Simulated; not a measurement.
**CaGe2: what changed settings do**

All trials start from this input:

```yaml
crystal:
  lattice:
    - [1.9876862757, 1.1475912063, 5.24761059]
    - [-1.9876862757, 1.1475912063, 5.24761059]
    - [0.0, -2.2951824126, 5.24761059]
  atoms:
    - { symbol: Ca, position: [0.0, 0.0, 0.0] }
    - { symbol: Ge, position: [0.798524, 0.798524, 0.798524] }
    - { symbol: Ge, position: [0.201476, 0.201476, 0.201476] }
basis:
  ecutwfc: 420
kpoints:
  mp_grid: { grid: [6, 6, 6] }
hamiltonian:
  xc: pbe
scf:
  occupations: { method: gaussian, width: 0.1 }
output:
  forces: true
  stress: true
  eigenvalues: true
```

Command:

```bash
dft run input.yaml --threads 1 --pin off --max-ram 1331MiB --backend cpu --events-out ev --progress --plain --runs-dir out
```

The run converges in 8 SCF iterations on 32 irreducible k-points: pressure 1.34 GPa, largest force 0.196 eV/Å, no gap.

The inputs are trials, many of them unsound on purpose. Their numbers show the effect of the settings and aren't properties of the material. Each trial's input is given as a difference from the reference's; energies are extrapolated to zero smearing where there is one, and pressure is positive in compression.

Trial 1:

```diff
 scf:
-  occupations: { method: gaussian, width: 0.1 }
+  occupations: { method: gaussian, width: 0.45 }
```

The run converges in 8 SCF iterations on 32 irreducible k-points: energy 0.15 meV per atom below the reference, pressure 1.32 GPa, largest force 0.153 eV/Å, no gap.

Trial 2 (volume scaled):

```diff
 crystal:
   lattice:
-    - [1.9876862757, 1.1475912063, 5.24761059]
-    - [-1.9876862757, 1.1475912063, 5.24761059]
-    - [0.0, -2.2951824126, 5.24761059]
+    - [2.0073676178, 1.1589542345, 5.2995705097]
+    - [-2.0073676178, 1.1589542345, 5.2995705097]
+    - [0.0, -2.317908469, 5.2995705097]
 basis:
-  ecutwfc: 420
+  ecutwfc: 170
 scf:
-  occupations: { method: gaussian, width: 0.1 }
+  occupations: { method: tetrahedron }
 output:
+  populations: true
```

The run converges in 7 SCF iterations on 32 irreducible k-points: energy 17.36 eV per atom above the reference, pressure -1.28 GPa (unreliable at so low a cutoff), largest force 0.473 eV/Å (unreliable too), gap on the sampled k-points 0.08 eV (the reference is a metal, so it comes from the sampling or the changed settings). It warns that the printed bands weren't solved further after the SCF; that the cutoff lies under the recommended one, 420 eV for these potentials; that forces and stress under tetrahedra may miss the energy's slope.

Trial 3:

```diff
 basis:
-  ecutwfc: 420
+  ecutwfc: "16 Ry"
```

The run converges in 7 SCF iterations on 32 irreducible k-points: energy 3.18 eV per atom above the reference, pressure 1.66 GPa (unreliable at so low a cutoff), largest force 0.389 eV/Å (unreliable too), no gap. It warns that the cutoff lies under the recommended one, 420 eV for these potentials.

Trial 4:

```diff
 kpoints:
-  mp_grid: { grid: [6, 6, 6] }
+  mp_grid: { grid: [3, 3, 3] }
 scf:
+  mixing: { algorithm: broyden, ndim: 6, preconditioner: kerker_dos }
+  initial_density: { chi_scale: 0, normalization: atom }
+  max_iter: 60
```

The run converges in 8 SCF iterations on 6 irreducible k-points: energy 140 meV per atom above the reference, pressure 2.25 GPa, largest force 0.303 eV/Å, gap on the sampled k-points 0.50 eV (the reference is a metal, so it comes from the sampling or the changed settings).

Trial 5 (volume scaled):

```diff
 crystal:
   lattice:
-    - [1.9876862757, 1.1475912063, 5.24761059]
-    - [-1.9876862757, 1.1475912063, 5.24761059]
-    - [0.0, -2.2951824126, 5.24761059]
+    - [2.0008501446, 1.1551913696, 5.2823639908]
+    - [-2.0008501446, 1.1551913696, 5.2823639908]
+    - [0.0, -2.3103827391, 5.2823639908]
 basis:
-  ecutwfc: 420
+  ecutwfc: 150
 kpoints:
-  mp_grid: { grid: [6, 6, 6] }
+  mp_grid: { grid: [6, 1, 7] }
 scf:
+  mixing: { algorithm: anderson, ndim: 12 }
+  max_iter: 71
 output:
+  efg: {}
```

The run converges in 10 SCF iterations on 22 irreducible k-points: energy 33.87 eV per atom above the reference, pressure 3.51 GPa (unreliable at so low a cutoff), largest force 2.489 eV/Å (unreliable too), gap on the sampled k-points 0.81 eV (the reference is a metal, so it comes from the sampling or the changed settings). It warns that the cutoff lies under the recommended one, 420 eV for these potentials; that the mesh lowers the symmetry.

Trial 6:

```diff
 kpoints:
-  mp_grid: { grid: [6, 6, 6] }
+  mp_grid: { grid: [3, 3, 3], shift: [0.5, 0.5, 0.5] }
 scf:
-  occupations: { method: gaussian, width: 0.1 }
+  occupations: { method: methfessel_paxton, width: 3.7 }
+  max_iter: 61
```

The run converges in 8 SCF iterations on 6 irreducible k-points: energy 237 meV per atom above the reference (the smearing is far too wide for the extrapolation to zero width), pressure 1.44 GPa, largest force 0.318 eV/Å, no gap.

Trial 7:

```diff
 basis:
-  ecutwfc: 420
+  ecutwfc: 340
 kpoints:
-  mp_grid: { grid: [6, 6, 6] }
+  mp_grid: { grid: [3, 3, 3], shift: [0.25, 0.25, 0.25] }
 scf:
-  occupations: { method: gaussian, width: 0.1 }
+  occupations: { method: cold, width: 0.017 }
+  lower_state_search: "off"
+  convergence: { dr2_threshold: "1e-4 eV" }
+magnetization:
+  spin_polarized: true
```

The run converges in 9 SCF iterations on 10 irreducible k-points: energy 148 meV per atom above the reference, pressure 1.97 GPa, largest force 0.237 eV/Å, no gap, cell moment 0.00 μB. It warns that the cutoff lies under the recommended one, 420 eV for these potentials; that the SCF threshold is loose for the forces; that no starting moments were given; that the state wasn't tested for a lower one; that the SCF threshold is loose for the stress.

Trial 8:

```diff
 hamiltonian:
-  xc: pbe
+  xc: lda
```

The run converges in 7 SCF iterations on 32 irreducible k-points: pressure -3.07 GPa, largest force 0.033 eV/Å, no gap.

Wall times with 3 atoms in the input: PBE single point (8 runs), 2.2 to 5.8 s each; LDA single point, 5.5 s. They ran on one thread (processor not recorded). The times give a sense of scale, and aren't a controlled comparison. The program was a development build.
